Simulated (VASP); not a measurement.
# SiO2 (P3_121) in VASP: further runs, part 2 of 2

VASP 6.6.1.

**3. Atomic charges, PBE**

Input file INCAR:

```
SYSTEM = SiO2
  PREC = Accurate
  ENCUT = 520
  EDIFF = 1E-6
  ISMEAR = 0
  SIGMA = 0.02
  LREAL = .FALSE.
  LASPH = .TRUE.
  NELM = 80
  ALGO = Normal
  ISIF = 2
  LWAVE = .FALSE.
  LCHARG = .TRUE.
  GGA = PE
  LORBIT = 11
  LELF = .TRUE.
  LVHAR = .TRUE.
```

Input file KPOINTS:

```
regular mesh
0
G
  5 5 4
  0 0 0
```

Input file POSCAR:

```
SiO2
1.0
    4.9149661767      0.0000000000      0.0000000000
   -2.4574830884      4.2564855678      0.0000000000
    0.0000000000      0.0000000000      5.4313011400
Si O
3 6
Direct
    0.4689114100      0.0000000000      0.3333333333
    0.0000000000      0.4689114100      0.6666666667
    0.5310885900      0.5310885900      0.0000000000
    0.8558288200      0.5866057100      0.8817756867
    0.7307768900      0.1441711800      0.5484423533
    0.4133942900      0.2692231100      0.2151090200
    0.1441711800      0.7307768900      0.4515576467
    0.5866057100      0.8558288200      0.1182243133
    0.2692231100      0.4133942900      0.7848909800
```

Potentials or basis: VASP PAW PBE potentials, release 64 (Si, O).

The run is started by

```bash
cat potpaw_PBE.64/Si/POTCAR potpaw_PBE.64/O/POTCAR > POTCAR
mpirun -np 1 vasp_std > vasp.out
```

OUTCAR:

```text
SYSTEM = SiO2
   PREC = Accurate
   ENCUT = 520
   EDIFF = 1E-6
   ISMEAR = 0
   LREAL = .FALSE.
   LASPH = .TRUE.
   NELM = 80
   ISIF = 2
   GGA = PE
   LORBIT = 11

 ion  position               nearest neighbor table
   1  0.469  0.000  0.333-   6 1.61   7 1.61   5 1.62   8 1.62   3 3.06   3 3.06   2 3.06   2 3.06

   2  0.000  0.469  0.667-   9 1.61   5 1.61   4 1.62   7 1.62   3 3.06   3 3.06   1 3.06   1 3.06

   3  0.531  0.531  0.000-   4 1.61   8 1.61   9 1.62   6 1.62   2 3.06   2 3.06   1 3.06   1 3.06

   4  0.856  0.587  0.882-   3 1.61   2 1.62
[... 768 lines left out ...]
     0.000000000  0.000000000  5.431301140     0.000000000  0.000000000  0.184117944

 POSITION                                       TOTAL-FORCE (eV/Angst)
 -----------------------------------------------------------------------------------
      2.30468      0.00000      1.81043         0.006356      0.000000      0.000000
     -1.15234      1.99591      3.62087        -0.003178      0.005504      0.000000
      1.30514      2.26057      0.00000        -0.003178     -0.005504      0.000000
      2.76480      2.49688      4.78919         0.104556      0.221004      0.137113
      3.23745      0.61366      2.97876         0.139117     -0.201050      0.137113
      1.37021      1.14594      1.16832        -0.243673     -0.019954      0.137113
     -1.08728      3.11054      2.45255        -0.243673      0.019954     -0.137113
      0.77996      3.64282      0.64211         0.139117      0.201050     -0.137113
      0.30731      1.75961      4.26298         0.104556     -0.221004     -0.137113
 -----------------------------------------------------------------------------------
    total drift:                               -0.000002     -0.000004     -0.000000

  FREE ENERGIE OF THE ION-ELECTRON SYSTEM (eV)
  ---------------------------------------------------
  free  energy   TOTEN  =       -71.0618067786 eV

  energy  without entropy=      -71.0618067786  energy(sigma->0) =      -71.06180678

 total charge

# of ion       s       p       d       tot
------------------------------------------
    1        0.647   1.007   0.000   1.654
    2        0.647   1.007   0.000   1.654
    3        0.647   1.007   0.000   1.654
    4        1.550   3.704   0.000   5.254
    5        1.550   3.704   0.000   5.254
    6        1.550   3.704   0.000   5.254
    7        1.550   3.704   0.000   5.254
    8        1.550   3.704   0.000   5.254
    9        1.550   3.704   0.000   5.254
--------------------------------------------------
tot         11.242  25.245   0.000  36.487
```

OSZICAR:

```text
N       E                     dE             d eps       ncg     rms          rms(c)
DAV:   1     0.312433876043E+03    0.31243E+03   -0.25688E+04   986   0.153E+03
DAV:   2    -0.601536108246E+02   -0.37259E+03   -0.36348E+03  1297   0.344E+02
DAV:   3    -0.802783335457E+02   -0.20125E+02   -0.20073E+02  1151   0.906E+01
DAV:   4    -0.805427607938E+02   -0.26443E+00   -0.26398E+00  1164   0.112E+01
DAV:   5    -0.805479388920E+02   -0.51781E-02   -0.51767E-02  1126   0.156E+00    0.255E+01
DAV:   6    -0.710259753893E+02    0.95220E+01   -0.42632E+01  1121   0.367E+01    0.118E+01
DAV:   7    -0.710446851717E+02   -0.18710E-01   -0.10437E+00  1204   0.555E+00    0.450E+00
DAV:   8    -0.710484168155E+02   -0.37316E-02   -0.53583E-02  1146   0.190E+00    0.156E+00
DAV:   9    -0.710602795970E+02   -0.11863E-01   -0.22526E-02  1136   0.121E+00    0.341E-01
DAV:  10    -0.710618678857E+02   -0.15883E-02   -0.36211E-03  1146   0.363E-01    0.952E-02
DAV:  11    -0.710617978858E+02    0.70000E-04   -0.10840E-03  1156   0.201E-01    0.177E-02
DAV:  12    -0.710618039506E+02   -0.60648E-05   -0.29608E-05  1141   0.359E-02    0.118E-02
DAV:  13    -0.710618062826E+02   -0.23321E-05   -0.89946E-06  1151   0.179E-02    0.340E-03
DAV:  14    -0.710618067786E+02   -0.49598E-06   -0.60109E-07   733   0.499E-03
   1 F= -.71061807E+02 E0= -.71061807E+02  d E =-.315797E-17
```

It took 25 s on 1 thread of Intel Xeon 6975P-C (Granite Rapids), shared host; peak memory 0.24 GiB.

What came out:

```
Free energy                                           : -71.0618 eV
Pressure                                              : 5.7 GPa
Largest force                                         : 0.280 eV/Å
Band gap on the k mesh                                : 5.96 eV, indirect (least direct gap 6.25 eV)
Valence electrons inside the program's atomic spheres : Si 1.65; O 5.25
```

Forces in eV/Å, atoms in the order of the input:
```
Si   0.006  0.000  0.000
Si  -0.003  0.006  0.000
Si  -0.003 -0.006  0.000
O    0.105  0.221  0.137
O    0.139 -0.201  0.137
O   -0.244 -0.020  0.137
O   -0.244  0.020 -0.137
O    0.139  0.201 -0.137
O    0.105 -0.221 -0.137
```

Stress tensor (GPa, compression positive):
```
5.73 0.00 0.00
0.00 5.73 0.00
0.00 0.00 5.56
```

Caveat: an odd mesh through Γ misses points on the zone boundary, where band edges often lie.

**4. Electron localisation function, PBE**

Input file INCAR:

```
SYSTEM = SiO2
  PREC = Accurate
  ENCUT = 520
  EDIFF = 1E-6
  ISMEAR = 0
  SIGMA = 0.02
  LREAL = .False.
  LASPH = .True.
  NELM = 100
  ALGO = Normal
  ISIF = 2
  LWAVE = .False.
  LCHARG = .True.
  GGA = PE
  LELF = .True.
```

Input file KPOINTS:

```
regular mesh
0
Gamma
  5 5 4
  0 0 0
```

POSCAR is that of step 3.

Potentials or basis: VASP PAW PBE potentials, release 64 (Si, O).

The run is started by

```bash
cat potpaw_PBE.64/Si/POTCAR potpaw_PBE.64/O/POTCAR > POTCAR
mpirun -np 1 vasp_std > vasp.out
```

OUTCAR:

```text
SYSTEM = SiO2
   PREC = Accurate
   ENCUT = 520
   EDIFF = 1E-6
   ISMEAR = 0
   LREAL = .False.
   LASPH = .True.
   NELM = 100
   ISIF = 2
   GGA = PE

 ion  position               nearest neighbor table
   1  0.469  0.000  0.333-   6 1.61   7 1.61   5 1.62   8 1.62   3 3.06   3 3.06   2 3.06   2 3.06

   2  0.000  0.469  0.667-   9 1.61   5 1.61   4 1.62   7 1.62   3 3.06   3 3.06   1 3.06   1 3.06

   3  0.531  0.531  0.000-   4 1.61   8 1.61   9 1.62   6 1.62   2 3.06   2 3.06   1 3.06   1 3.06

   4  0.856  0.587  0.882-   3 1.61   2 1.62
   5  0.731  0.144  0.548-   2 1.61   1 1.62
   6  0.413  0.269  0.215-   1 1.61   3 1.62
   7  0.144  0.731  0.452-   1 1.61   2 1.62
   8  0.587  0.856  0.118-   3 1.61   1 1.62
   9  0.269  0.413  0.785-   2 1.61   3 1.62

  LATTYP: Found a hexagonal cell.
 ALAT       =     4.9149661767
 C/A-ratio  =     1.1050536148

  Lattice vectors:

 A1 = (   4.9149661767,   0.0000000000,   0.0000000000)
 A2 = (  -2.4574830884,   4.2564855678,   0.0000000000)
 A3 = (   0.0000000000,   0.0000000000,   5.4313011400)

Analysis of symmetry for initial positions (statically):
=====================================================================
 Subroutine PRICEL returns:
 Original cell was already a primitive cell.

 Routine SETGRP: Setting up the symmetry group for a
 hexagonal supercell.

 Subroutine GETGRP returns: Found  6 space group operations
 (whereof  2 operations were pure point group operations)
 out of a pool of 24 trial point group operations.

The static configuration has the point symmetry C_2 .
 The point group associated with its full space group is D_3 .

Analysis of symmetry for dynamics (positions and initial velocities):
=====================================================================
 Subroutine PRICEL returns:
 Original cell was already a primitive cell.

 Routine SETGRP: Setting up the symmetry group for a
 hexagonal supercell.

 Subroutine GETGRP returns: Found  6 space group operations
 (whereof  2 operations were pure point group operations)
 out of a pool of 24 trial point group operations.

The dynamic configuration has the point symmetry C_2 .
 The point group associated with its full space group is D_3 .

 Subroutine INISYM returns: Found  6 space group operations
 (whereof  2 operations are pure point group operations),
 and found     1 'primitive' translations

----------------------------------------------------------------------------------------

                                     Primitive cell

  volume of cell :     113.6254

  direct lattice vectors                    reciprocal lattice vectors
     4.914966177  0.000000000  0.000000000     0.203460200  0.117467801  0.000000000
    -2.457483088  4.256485568  0.000000000     0.000000000  0.234935602  0.000000000
     0.000000000  0.000000000  5.431301140     0.000000000  0.000000000  0.184117944

  length of vectors
     4.914966177  4.914966177  5.431301140     0.234935602  0.234935602  0.184117944

  position of ions in fractional coordinates (direct lattice)
     0.468911410  0.000000000  0.333333333
[... 51 lines left out ...]
  0.400000 -0.000000  0.000000      6.000000
  0.200000  0.200000  0.000000      6.000000
  0.400000  0.200000  0.000000      6.000000
  0.000000  0.000000  0.250000      2.000000
[... 9 lines left out ...]
  0.200000  0.200000  0.500000      6.000000
  0.400000  0.200000  0.500000      6.000000
   k-points           NKPTS =     17   k-points in BZ     NKDIM =     17   number of bands    NBANDS=     29
   number of dos      NEDOS =    301   number of ions     NIONS =      9
   total plane-waves  NPLWV =  64000
   dimension x,y,z NGX =    40 NGY =   40 NGZ =   40
   dimension x,y,z NGXF=    80 NGYF=   80 NGZF=   80
   ions per type =               3   6
   NGX,Y,Z   is equivalent  to a cutoff of  13.53, 13.53, 12.24 a.u.
   NGXF,Y,Z  is equivalent  to a cutoff of  27.06, 27.06, 24.49 a.u.
 SYSTEM =  SiO2
   PREC   = accura    normal or accurate (medium, high low for compatibility)
   ISTART =      0    job   : 0-new  1-cont  2-samecut
   ICHARG =      2    charge: 1-file 2-atom 10-const
   ISPIN  =      1    spin polarized calculation?
   LNONCOLLINEAR =      F non collinear calculations
   LSORBIT =      F    spin-orbit coupling
   LASPH  =      T    aspherical Exc in radial PAW
   ENCUT  =  520.0 eV  38.22 Ry    6.18 a.u.   9.14  9.14 10.10*2*pi/ulx,y,z
   NELM   =    100;   NELMIN=  2; NELMDL= -5     # of ELM steps
   EDIFF  = 0.1E-05   stopping-criterion for ELM
   LREAL  =      F    real-space projection
   EDIFFG = 0.1E-04   stopping-criterion for IOM
   NSW    =      0    number of steps for IOM
   IBRION =     -1    ionic relax: 0-MD 1-quasi-New 2-CG
   NFREE  =      0    steps in history (QN), initial steepest desc. (CG)
   ISIF   =      2    stress and relaxation
   ISYM   =      2    0-nonsym 1-usesym 2-fastsym
   POTIM  = 0.5000    time-step for ionic-motion
   TEBEG  =    0.0;   TEEND  =   0.0 temperature during run
   PSTRESS=    0.0 pullay stress
   NELECT =      48.0000    total number of electrons
   NUPDOWN=      -1.0000    fix difference up-down
   EMIN   =  10.00;   EMAX   =-10.00  energy-range for DOS
   EFERMI =   0.00;   METHOD = LEGACY
   ISMEAR =     0;   SIGMA  =   0.02  broadening in eV -4-tet -1-fermi 0-gaus
   EFERMI_NEDOS =   21; number of points for ismear=-14 and -15
   IALGO  =     38    algorithm
   IMIX   =      4    mixing-type and parameters
     AMIX     =   0.40;   BMIX     =  1.00
     AMIX_MAG =   1.60;   BMIX_MAG =  1.00
  volume/ion in A,a.u.               =      12.63        85.20
  Fermi-wavevector in a.u.,A,eV,Ry     =   1.228372  2.321287 20.529814  1.508899
  Thomas-Fermi vector in A             =   2.363300
   LORBIT       =      0    0 simple, 1 ext, 2 COOP (PROOUT), +10 PAW based schemes
   GGA     = PE    functional components
   LHFCALC =     F    Hartree Fock is set to
   AEXX    =    0.0000 exact exchange contribution
   IVDW    =     0    specifies the selected vdW correction
   LEPSILON=     F    determine dielectric tensor
   LRPA    =     F    only Hartree local field effects (RPA)
 non-spin polarized calculation
 Gauss-broadening in eV      SIGMA  =   0.02
  energy-cutoff  :      520.00
  volume of cell :      113.63
 maximum number of plane-waves:      3074
 NGX is ok and might be reduce to    40
   NGX = 19   NGY = 19   NGZ = 21

 number of electron      48.0000003 magnetization

 Free energy of the ion-electron system (eV)
  ---------------------------------------------------
  ext. energy  EPLUGINS =         0.00000000
  ---------------------------------------------------
  free energy    TOTEN  =       -71.06180678 eV

  energy without entropy =      -71.06180678  energy(sigma->0) =      -71.06180678

 E-fermi :   1.1651     XC(G=0):  -9.1925

 val. band max:        1.0502275216   @ k =   0.4000   0.2000   0.0000
 cond. band min:       7.0097338028   @ k =   0.0000   0.0000   0.0000
 fundamental gap:      5.9595062812
 Fermi energy:         1.1651166965

 k-point     1 :       0.0000    0.0000    0.0000
  band No.  band energies     occupation
      1     -18.3422      2.00000
      2     -16.8305      2.00000
      3     -16.8305      2.00000
      4     -16.1800      2.00000
      5     -16.1499      2.00000
      6     -16.1499      2.00000
[... 533 lines left out ...]
     28      10.9295      0.00000
     29      11.1403      0.00000

------------------------ aborting loop because EDIFF is reached ----------------------------------------

  FORCE on cell =-STRESS in cart. coord.  units (eV):
  Direction    XX          YY          ZZ          XY          YZ          ZX
  --------------------------------------------------------------------------------------
  -------------------------------------------------------------------------------------
  Total        4.0664041      4.0664041      3.9448527     -0.0000000      0.0000000      0.0000000
  in kB       57.3383956     57.3383956     55.6244585     -0.0000000      0.0000000      0.0000000
  external PRESSURE =      56.7670832 kB  Pullay stress =       0.0000000 kB

 VOLUME and BASIS-vectors are now :
 -----------------------------------------------------------------------------
  energy-cutoff  :      520.00
  volume of cell :      113.63
      direct lattice vectors                 reciprocal lattice vectors
     4.914966177  0.000000000  0.000000000     0.203460200  0.117467801  0.000000000
    -2.457483088  4.256485568  0.000000000     0.000000000  0.234935602  0.000000000
     0.000000000  0.000000000  5.431301140     0.000000000  0.000000000  0.184117944

 POSITION                                       TOTAL-FORCE (eV/Angst)
 -----------------------------------------------------------------------------------
      2.30468      0.00000      1.81043         0.006356      0.000000      0.000000
     -1.15234      1.99591      3.62087        -0.003178      0.005504      0.000000
      1.30514      2.26057      0.00000        -0.003178     -0.005504      0.000000
      2.76480      2.49688      4.78919         0.104556      0.221004      0.137113
      3.23745      0.61366      2.97876         0.139117     -0.201050      0.137113
      1.37021      1.14594      1.16832        -0.243673     -0.019954      0.137113
     -1.08728      3.11054      2.45255        -0.243673      0.019954     -0.137113
      0.77996      3.64282      0.64211         0.139117      0.201050     -0.137113
      0.30731      1.75961      4.26298         0.104556     -0.221004     -0.137113
 -----------------------------------------------------------------------------------
    total drift:                               -0.000002     -0.000004     -0.000000

  FREE ENERGIE OF THE ION-ELECTRON SYSTEM (eV)
  ---------------------------------------------------
  free  energy   TOTEN  =       -71.0618067786 eV

  energy  without entropy=      -71.0618067786  energy(sigma->0) =      -71.06180678
```

Wall time 25 s (1 thread of Intel Xeon 6975P-C (Granite Rapids), shared host); peak memory 0.24 GiB.

What came out:

```yaml
Free_energy: -71.0618 eV
Pressure: 5.7 GPa
Largest_force: 0.280 eV/Å
Band_gap_on_the_k_mesh: 5.96 eV, indirect (least direct gap 6.25 eV)
```

Forces on the atoms (eV/Å):
```
Si   0.006  0.000  0.000
Si  -0.003  0.006  0.000
Si  -0.003 -0.006  0.000
O    0.105  0.221  0.137
O    0.139 -0.201  0.137
O   -0.244 -0.020  0.137
O   -0.244  0.020 -0.137
O    0.139  0.201 -0.137
O    0.105 -0.221 -0.137
```

Caveat: an odd mesh through Γ misses points on the zone boundary, where band edges often lie. As with any semilocal functional, this PBE gap is likely too small.

**5. The runs side by side**

| task | cell | k mesh | cutoff (eV) | ladder | gap on the mesh (eV) | pressure (GPa) | largest force (eV/Å) |
| --- | --- | --- | --- | --- | --- | --- | --- |
| relaxation of cell and atoms | relaxed | 6 × 6 × 4 | 600 | gaps | 5.69 | 0.0 | - |
| atomic charges | as given | 5 × 5 × 4 | 520 | - | 5.96 | 5.7 | 0.28 |
| electron localisation function | as given | 5 × 5 × 4 | 520 | - | 5.96 | 5.7 | 0.28 |

Alike in all rows: level PBE; potentials or basis VASP PAW PBE potentials, release 64 (Si, O); no spin polarisation; smearing gaussian 0.02 eV.

Caveats: an odd mesh through Γ misses points on the zone boundary, where band edges often lie (some runs).

Total energies depend on the potentials used, so only differences within one code and one set of settings carry meaning.
